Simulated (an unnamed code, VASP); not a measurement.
SnO2 in VASP and in the unnamed code

```
Sn O
1.0
     1.58339    0.91417    4.70054
    -1.58339    0.91417    4.70054
     0.00000   -1.82834    4.70054
Sn O
1 2
Direct
  0.50000 0.50000 0.50000
  0.23722 0.23722 0.23722
  0.76278 0.76278 0.76278
```

Measurements of this composition are mostly on another form, of space group No. 136.

Alike in both runs: functional LDA; k mesh 6 × 6 × 6; no spin polarisation.

The unnamed code relaxed the structure, and its values are those at the end. VASP's run is a single point on that final structure, the one shown.

|  | VASP | unnamed code |
| --- | --- | --- |
| version | VASP 6.6.1 | unnamed code |
| potentials or method | VASP PAW LDA potentials, release 64 (Sn_d, O) | plane waves, PAW |
| plane-wave cutoff (eV) | 520 | 420 |
| occupations | gaussian, width 0.01 eV | fixed |
| valence electrons in the cell | 26 | 26 |

The unnamed code gave:

```
gap on the k mesh at the Fermi level (eV) : 2.20
pressure (GPa)                            : 0.0
rms of the force components (eV/Å)        : 0.000
```

Question: What did VASP give for the same quantities?

Answer: gap on the k mesh at the Fermi level (eV): 2.20; pressure (GPa): 0.9; rms of the force components (eV/Å): 0.033.

Caveats: spin-orbit coupling is left out, which moves the levels of the heavy elements. A k mesh can miss the band edges. LDA gaps usually lie below the measured ones, often by a third to a half.
